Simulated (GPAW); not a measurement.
**Co3Mo: band structure with PBEsol**

Co3Mo:

```
Mo Co
1.0
     3.56267    0.00000    0.00000
     0.00000    3.56267    0.00000
     0.00000    0.00000    3.56267
Mo Co
1 3
Direct
  0.00000 0.00000 0.00000
  0.00000 0.50000 0.50000
  0.50000 0.00000 0.50000
  0.50000 0.50000 0.00000
```

The cell comes from a database or a generator and needn't be the stable form of this composition.

```yaml
Program: GPAW 26.7.0
Task: band structure
Functional: PBEsol
Potentials_or_basis: PAW data sets generated in the run's folder for this functional
Cutoff: 600 eV
Basis: pw
k_mesh: 8 × 8 × 8
Occupations: fermi-dirac, width 0.05 eV
Spin: collinear spin, ferromagnetic start, spin-orbit coupling
Starting_moments: "[1.0, 2.0, 2.0, 2.0] μB"
Maxiter: 150
Band_path: GXMGRX,MR
Band_points: 60
spin_axis_theta_degrees: 54.7
spin_axis_phi_degrees: 45
Soc_after_scf: second variation
```

| Item | Value |
| --- | --- |
| Pressure | -4.7 GPa |
| Band gap along the path | none (metal or under the smearing width) |
| Net moment | 0.49 μB per cell |
| Site moments | Mo -0.09; Co +0.21 μB |

Levels at the corners of the path, in eV from the Fermi level:
```csv
point,band 39,band 40,band 41,band 42,band 43,band 44
Γ,0.51,0.53,1.56,1.56,1.66,1.66
X,-0.36,-0.28,-0.24,-0.19,-0.15,-0.11
M,-1.02,-0.87,-0.85,-0.57,0.29,0.30
Γ,0.51,0.53,1.56,1.56,1.66,1.66
R,0.25,0.26,0.27,0.28,0.52,0.53
X,-0.36,-0.28,-0.24,-0.19,-0.15,-0.11
M,-1.02,-0.87,-0.85,-0.57,0.29,0.30
R,0.25,0.26,0.27,0.28,0.52,0.53
```

Wall time 4.7 min on 1 thread of Arm Neoverse V1, on a shared host, peak memory 0.64 GiB.

Caveat: spin-orbit coupling was added after a scalar SCF, so levels and gaps hold it while energy, forces, pressure and moments don't; this program's spin-orbit splittings come out too wide for heavy elements.
